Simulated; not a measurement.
## Varying the input for Au

All trials start from this input:

```yaml
crystal:
  lattice:
    - [1.411309965, -2.555933025, 0.0]
    - [1.411309965, 2.555933025, 0.0]
    - [0.0, 0.0, 4.89316961]
  atoms:
    - { symbol: Au, position: [0.66532797, 0.33467203, 0.25] }
    - { symbol: Au, position: [0.33467203, 0.66532797, 0.75] }
basis:
  ecutwfc: 420
kpoints:
  mp_grid: { grid: [6, 6, 4] }
hamiltonian:
  xc: pbe
scf:
  occupations: { method: gaussian, width: 0.1 }
output:
  forces: true
  stress: true
  eigenvalues: true
```

Command:

```bash
dft run input.yaml --threads 1 --pin off --max-ram 1331MiB --backend cpu --events-out ev --progress --plain --runs-dir out
```

The run converges in 6 SCF iterations on 39 irreducible k-points: pressure 3.38 GPa, largest force 0.027 eV/Å, no gap.

These settings were drawn at random to show what each does; none of the numbers is a converged property of the crystal. Each trial's input is given as a difference from the reference's; energies are extrapolated to zero smearing where there is one, and pressure is positive in compression. Charged cells sit in a uniform background, and their pressures hang on that convention.

Problem. Trial 1:

```diff
 basis:
-  ecutwfc: 420
+  ecutwfc: 480
 kpoints:
-  mp_grid: { grid: [6, 6, 4] }
+  mp_grid: { grid: [7, 5, 2] }
 hamiltonian:
-  xc: pbe
+  xc: rpbe
+  dispersion: d2
 scf:
+  max_iter: 55
+accuracy: best
```

What does the program give?

Solution. The program refuses the input:

```text
Error: YAML parse error: error: line 15 column 15: hamiltonian.dispersion: `d2` is not `none`, `rvv10`, `d3bj`, `d3bjatm`, `d4` or a map `{method: …, s8: …, a1: …, a2_bohr: …}` (numbers without units, a2 in bohr) or `{method: …, functional: …}`
```

Next try, with these keys changed back:

```diff
 hamiltonian:
-  dispersion: d2
```

The program refuses the input:

```text
Error: YAML parse error: error: line 22 column 1: unknown variant `best`, expected one of low, medium, high
```

Next try, with these keys changed back:

```diff
-accuracy: best
```

The run converges in 6 SCF iterations on 36 irreducible k-points: pressure 6.42 GPa, largest force 0.100 eV/Å, no gap. It warns that the mesh lowers the symmetry. Forces of RPBE on these PAW sets can be off by 10 %.

Problem. Trial 2:

```diff
 kpoints:
-  mp_grid: { grid: [6, 6, 4] }
+  mp_grid: { grid: [4, 4, 2] }
 scf:
+  mixing: { algorithm: anderson, ndim: 2 }
+  eigensolver: { mixed_precision: false }
+  max_iter: 81
 output:
+  populations: true
```

What does the program give?

Solution. The run converges in 7 SCF iterations on 14 irreducible k-points: energy 79.7 meV per atom above the reference, pressure 3.99 GPa, largest force 0.210 eV/Å, no gap.

Problem. Trial 3:

```diff
 kpoints:
-  mp_grid: { grid: [6, 6, 4] }
+  mp_grid: { kspacing: 0.8 }
 hamiltonian:
+  hubbard: { sites: [{ species: Au, l: d, u: 5.7, j: 1.0 }] }
 scf:
-  occupations: { method: gaussian, width: 0.1 }
+  occupations: { method: methfessel_paxton, width: 0.014 }
+  n_extra_bands: -2
+  convergence: { dr2_threshold: "1e-6 eV" }
+  max_iter: 54
+relax:
+  adjacent_minimum: "off"
+  f_tol: 0.04
+  max_steps: 5
+  cell: { fix: [shape] }
```

How does this run end?

Solution. The program refuses the input:

```text
Error: YAML parse error: error: line 18 column 18: invalid u64
```

Next try, with these keys changed back:

```diff
 scf:
-  n_extra_bands: -2
```

The relaxation ends after 6 steps and 26 SCF iterations, 24.6 meV per atom in free energy under its start, at 18.58 Å³/atom: pressure 0.00 GPa, largest force 0.003 eV/Å, no gap. It warns that the count of filled bands differs between k-points; that the SCF threshold is loose for the forces; that the SCF threshold is loose for the stress. Under a U the state reached may not be the lowest.

Problem. Trial 4:

```diff
 crystal:
   atoms:
-    - { symbol: Au, position: [0.33467203, 0.66532797, 0.75] }
+    - { symbol: Au, position: [0.33467203, 0.66532797, 0.75], spin: 0.1 }
 basis:
-  ecutwfc: 420
+  ecutwfc: 320
 scf:
+  lower_state_search: "off"
 output:
+  populations: true
+magnetization:
+  spin_polarized: true
```

How does this run end?

Solution. The run converges in 12 SCF iterations on 39 irreducible k-points: energy 34.0 meV per atom above the reference, pressure 3.20 GPa, largest force 0.024 eV/Å, no gap, cell moment 0.00 μB. It warns that the cutoff lies under the recommended one, 420 eV for these potentials; that the starting moments were lost.

Problem. Trial 5:

```diff
 scf:
-  occupations: { method: gaussian, width: 0.1 }
+  occupations: { method: fermi_dirac, width: "3000 K" }
```

What does the program give?

Solution. The run converges in 6 SCF iterations on 39 irreducible k-points: energy 3.14 meV per atom below the reference, pressure 3.73 GPa, largest force 0.024 eV/Å, no gap.

Problem. Trial 6 (origin moved):

```diff
 crystal:
   atoms:
-    - { symbol: Au, position: [0.66532797, 0.33467203, 0.25] }
-    - { symbol: Au, position: [0.33467203, 0.66532797, 0.75] }
+    - { symbol: Au, position: [1.16932797, 0.60267203, 0.793] }
+    - { symbol: Au, position: [0.83867203, 0.93332797, 1.293] }
 basis:
-  ecutwfc: 420
+  ecutwfc: "15 Ha"
 scf:
-  occupations: { method: gaussian, width: 0.1 }
+  occupations: { method: tetrahedron_uncorrected }
+  mixing: { ndim: 4 }
+  max_iter: 74
```

What does the program give?

Solution. The run converges in 6 SCF iterations on 39 irreducible k-points: energy 157 meV per atom above the reference, pressure 4.19 GPa, largest force 0.005 eV/Å, no gap. It warns that the printed bands weren't solved further after the SCF; that the cutoff lies under the recommended one, 420 eV for these potentials.

Problem. Trial 7:

```diff
 kpoints:
-  mp_grid: { grid: [6, 6, 4] }
+  mp_grid: { grid: [2, 2, 1] }
```

What does the program give?

Solution. The run converges in 6 SCF iterations on 3 irreducible k-points: energy 1.77 eV per atom above the reference, pressure 19.76 GPa, largest force 0.407 eV/Å, no gap.

Problem. Trial 8 (volume scaled):

```diff
 crystal:
   lattice:
-    - [1.411309965, -2.555933025, 0.0]
-    - [1.411309965, 2.555933025, 0.0]
-    - [0.0, 0.0, 4.89316961]
+    - [1.3620999341, -2.466811892, 0.0]
+    - [1.3620999341, 2.466811892, 0.0]
+    - [0.0, 0.0, 4.7225529251]
 scf:
-  occupations: { method: gaussian, width: 0.1 }
+  occupations: { method: cold, width: 0.0029 }
```

What happens?

Solution. The run converges in 5 SCF iterations on 39 irreducible k-points: energy 147 meV per atom above the reference, pressure 25.75 GPa, largest force 0.100 eV/Å, no gap.

Problem. Trial 9:

```diff
 basis:
+  xc_grid: 2
 kpoints:
-  mp_grid: { grid: [6, 6, 4] }
+  mp_grid: { kspacing: 0.51 }
 scf:
+  n_extra_bands: 12
```

How does this run end?

Solution. The run converges in 6 SCF iterations on 18 irreducible k-points: energy 106 meV per atom below the reference, pressure 2.80 GPa, largest force 0.003 eV/Å, no gap.

Problem. Trial 10:

```diff
+total_charge: -0.5
 basis:
-  ecutwfc: 420
+  ecutwfc: 260
 kpoints:
-  mp_grid: { grid: [6, 6, 4] }
+  mp_grid: { grid: [4, 4, 4] }
```

What happens?

Solution. The run converges in 6 SCF iterations on 21 irreducible k-points: pressure 10.19 GPa (with the neutralising background of the charged cell), largest force 0.128 eV/Å, no gap. It warns that the cutoff lies under the recommended one, 420 eV for these potentials.

Wall time of the runs with 2 atoms in the input, where recorded: PBE single point (9 runs), 1 to 12 s each; RPBE single point, 3.5 s; PBE+U cell relaxation, 14 s. They ran on one thread (processor not recorded). Each time covers all that its run computed. The program was a development build.
